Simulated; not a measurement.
Set up this calculation, as the native input.

```yaml
Task: band structure
Functional: PBEsol
Potentials_or_basis: built-in PAW
Cutoff: "420 eV (not typed: the program's choice for these potentials)"
k_mesh: 9 × 9 × 2
Occupations: fermi-dirac, width 0.05 eV
Spin: no spin polarisation
Hubbard_terms: W d U = 8 eV
Path: "[[\"G\", \"M\", \"K\", \"G\", \"A\", \"L\", \"H\", \"A\"], [\"L\", \"M\"], [\"K\", \"H\"]]"
Points_for_each_segment_of_the_path: 14
Hubbard_projectors: ortho-atomic (the default)
Double_counting: fll (the default)
```

The system is WSeS, a slab with vacuum.

```
W Se S
1.0
     3.24783    0.00000    0.00000
    -1.62392    2.81270    0.00000
     0.00000    0.00000   22.77338
W Se S
2 2 2
Cartesian
  0.0000 1.8751 10.2781
  0.0000 0.0000 3.4285
  0.0000 0.0000 8.5902
  0.0000 0.0000 11.9647
  0.0000 1.8751 4.9669
  0.0000 1.8751 1.8912
```

These files were run (other wordings do the same):

input.yaml

```yaml
crystal:
  lattice:
    - [3.2478306547, 0.0, 0.0]
    - [-1.6239153274, 2.8127038542, 0.0]
    - [0.0, 0.0, 22.77338267]
  atoms:
    - { symbol: W, position: [0.3333333333, 0.6666666667, 0.4513228] }
    - { symbol: W, position: [0.0, 0.0, 0.15054715] }
    - { symbol: Se, position: [0.0, 0.0, 0.37720394] }
    - { symbol: Se, position: [0.0, 0.0, 0.52538137] }
    - { symbol: S, position: [0.3333333333, 0.6666666667, 0.21810246] }
    - { symbol: S, position: [0.3333333333, 0.6666666667, 0.08304627] }
hamiltonian:
  xc: pbesol
  pseudopotentials: { kind: paw }
  hubbard: { sites: [{ species: W, l: d, u_eff: 8.0 }] }
kpoints:
  mp_grid: { grid: [9, 9, 2] }
  band_path:
    path:
      - [[0.0, 0.0, 0.0], [0.5, 0.0, 0.0], [0.3333333333, 0.3333333333, 0.0], [0.0, 0.0, 0.0], [0.0, 0.0, 0.5], [0.5, 0.0, 0.5], [0.3333333333, 0.3333333333, 0.5], [0.0, 0.0, 0.5]]
      - [[0.5, 0.0, 0.5], [0.5, 0.0, 0.0]]
      - [[0.3333333333, 0.3333333333, 0.0], [0.3333333333, 0.3333333333, 0.5]]
    npoints: 14
scf:
  occupations: { method: fermi_dirac, width: 0.05 }
  n_extra_bands: 15
output:
  forces: true
  stress: true
  eigenvalues: true
  fatbands: false
```

Potentials or basis: built-in PAW.

The run is started by

```sh
$ dft run input.yaml --threads 2 --pin off --max-ram 5632MiB --backend cpu --events-out ev --progress --plain --runs-dir out
```

Results of the run:

```
Largest force           : 0.143 eV/Å
Band gap on the k mesh  : 0.05 eV, direct
Band gap along the path : 0.05 eV, direct
```

Caveat: spin-orbit coupling is left out, which moves the levels of the heavy elements; the PAW data sets come from PBE, with cores solved anew for the run's functional, which leaves a small shift of forces and pressure.

It took 25 s on 2 threads of Intel(R) Xeon(R) 6975P-C (Granite Rapids), on a shared host, peak memory 1.4 GiB.
